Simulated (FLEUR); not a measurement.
Cu3N under changes of volume

One of the cells (13.794 Å³/atom); the others are scaled copies at fixed shape and fractional positions:

```
Cu N
1.0
     3.80700    0.00000    0.00000
     0.00000    3.80700    0.00000
     0.00000    0.00000    3.80700
Cu N
3 1
Cartesian
  0.0000 0.0000 1.9035
  0.0000 1.9035 0.0000
  1.9035 0.0000 0.0000
  0.0000 0.0000 0.0000
```

```yaml
Program: FLEUR MaX-R8.1 (later development tree)
Functional: LDA
Potentials_or_basis: all-electron
Basis: FLAPW
Kmax: 5.36 1/bohr
k_mesh: 7 × 7 × 7
Occupations: fermi-dirac, width 0.05 eV
Spin: no spin polarisation
```

```csv
volume (Å³/atom),energy over the lowest point (meV/atom),gap on the mesh (eV)
12.966,0.00,0.89
13.242,4.31,0.93
13.794,26.53,0.99
14.346,?,?
14.622,86.55,1.08
```

Q: What does the run at 14.346 Å³/atom give?

A: Energy over the lowest point 63.42 meV/atom; gap on the mesh 1.05 eV.

Worked out: A Birch-Murnaghan fit of order 2 (a polynomial in V^(-2/3)) to the other rows has its minimum at 12.86 Å³/atom, just outside them, with B0 = V·E''(V) = 143 GPa. It gives 63.43 meV/atom at 14.346 Å³/atom, against the run's 63.42. A straight line through the other rows of the gap, of slope 1.56 eV per unit of ln V, gives 1.05 eV, against the run's 1.05.

Energies are extrapolated to zero smearing.

Caveats: an odd mesh through Γ misses points on the zone boundary, where band edges often lie.

Timing: 5 timed runs behind this (LDA equation of state; inputs of 4 atoms) took 2.1 to 2.8 min of wall time each (median 2.4 min), on one thread of Arm Neoverse V2. Launch command: `inpgen -f crystal.txt -profile fastHighL; fleur_MPI`. The hosts were shared with other jobs, which can slow a run.
